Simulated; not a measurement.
All cells below were computed with PBE (plane-wave PAW, no spin polarisation, atoms fixed as given).

**Question.** Which of them gave these results: gap on the mesh 4.31 eV, pressure -0.8 GPa, largest force 0.23 eV/Å, largest positive Bader charge +2.15 e?
A.
LaOF (420 eV, 7×7×7 mesh on the cell that ran, as a rule the primitive one, gaussian 0.0959 eV)
```
La F O
1.0
     2.03790    3.52975    0.00000
    -2.03790    3.52975    0.00000
     0.00000   -2.35316    6.77792
La F O
2 2 2
Direct
  0.24216 0.24216 0.72648
  0.75784 0.75784 0.27352
  0.36998 0.36998 0.10994
  0.63002 0.63002 0.89006
  0.12227 0.12227 0.36681
  0.87773 0.87773 0.63319
```
B.
MgI2 (420 eV, 7×7×4 mesh on the cell that ran, as a rule the primitive one, fermi-dirac 0.1 eV)
```
Mg I
1.0
     4.18013    0.00000    0.00000
    -2.09006    3.62010    0.00000
     0.00000    0.00000    6.90566
Mg I
1 2
Direct
  0.00000 0.00000 0.00000
  0.33330 0.66670 0.75763
  0.66670 0.33330 0.24237
```
C.
NaAlSi (420 eV, 8×8×5 mesh on the cell that ran, as a rule the primitive one, fermi-dirac 0.1 eV)
```
Al Si Na
1.0
     4.17443    0.00000    0.00000
     0.00000    4.17443    0.00000
     0.00000    0.00000    7.44937
Al Si Na
2 2 2
Direct
  0.75000 0.25000 0.00000
  0.25000 0.75000 0.00000
  0.25000 0.25000 0.22300
  0.75000 0.75000 0.77700
  0.25000 0.25000 0.62200
  0.75000 0.75000 0.37800
```

**Answer.** A. The others gave MgI2: gap 3.52 eV, 0.7 GPa; NaAlSi: no gap, -2.7 GPa.

Origins: MgI2, a database entry at a rescaled volume; LaOF, a database entry at a rescaled volume; NaAlSi, a database entry at a rescaled volume. Caveats for one or more cells: no spin-orbit coupling, which can shift this gap by tenths of an eV.

Timing: 3 timed runs behind this (inputs of 3 to 6 atoms) needed 14 s to 1.7 min of wall time each, on one thread (processor not recorded). The program was a development build.
